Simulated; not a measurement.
The system is YN.

```
Y N
1.0
     0.00000    2.64799    2.64799
     2.64799    0.00000    2.64799
     2.64799    2.64799    0.00000
Y N
1 1
Direct
  0.00000 0.00000 0.00000
  0.25000 0.25000 0.25000
```

The cell comes from a database or a generator and needn't be the stable form of this composition.

```yaml
Program: an electronic-structure code
Task: single point
Functional: PBE
Potentials_or_basis: all-electron LAPW, scalar-relativistic
Cutoff: 274 eV (chosen from the basis error)
Basis_error_allowed: 0.001 eV/atom
k_mesh: 9 × 9 × 9
Occupations: fermi-dirac, width 0.05 eV
Spin: no spin polarisation
```

On this cell: pressure -1.1 GPa; largest force zero by symmetry; band gap on the k mesh 2.10 eV, indirect (least direct gap 2.32 eV).

The same run follows on a disturbed copy (atoms moved at random, drawn with an rms of 0.05 Å):

```xyz
2
Lattice="0.0000 2.6480 2.6480 2.6480 0.0000 2.6480 2.6480 2.6480 0.0000" Properties=species:S:1:pos:R:3 pbc="T T T"
Y    -0.0097   -0.0061    0.0304
N     1.3345    1.3129    1.3445
```

What changes?

The energy moves by +1.0 meV/atom; pressure -1.0 GPa; largest force 0.176 eV/Å; band gap on the k mesh 2.10 eV, indirect (least direct gap 2.31 eV).

Forces on the atoms (eV/Å):
```
Y    0.156 -0.034 -0.075
N   -0.156  0.034  0.075
```

Stress tensor (GPa, compression positive):
```
-1.05  0.24  0.11
 0.24 -1.03 -0.50
 0.11 -0.50 -1.04
```

Caveats: an odd mesh through Γ misses points on the zone boundary, where band edges often lie.

Time and hardware: of two timed runs behind this (PBE single point; inputs of 2 atoms), the shorter needed 16 s of wall time and the longer 2.3 min, on one thread of Arm Neoverse V1 or Arm Neoverse V2. Launch command: `dft run input.yaml --threads 1 --pin off --max-ram 3072MiB --backend cpu --events-out ev --progress --plain --runs-dir out`. The hosts were shared with other jobs. The program was a development build.
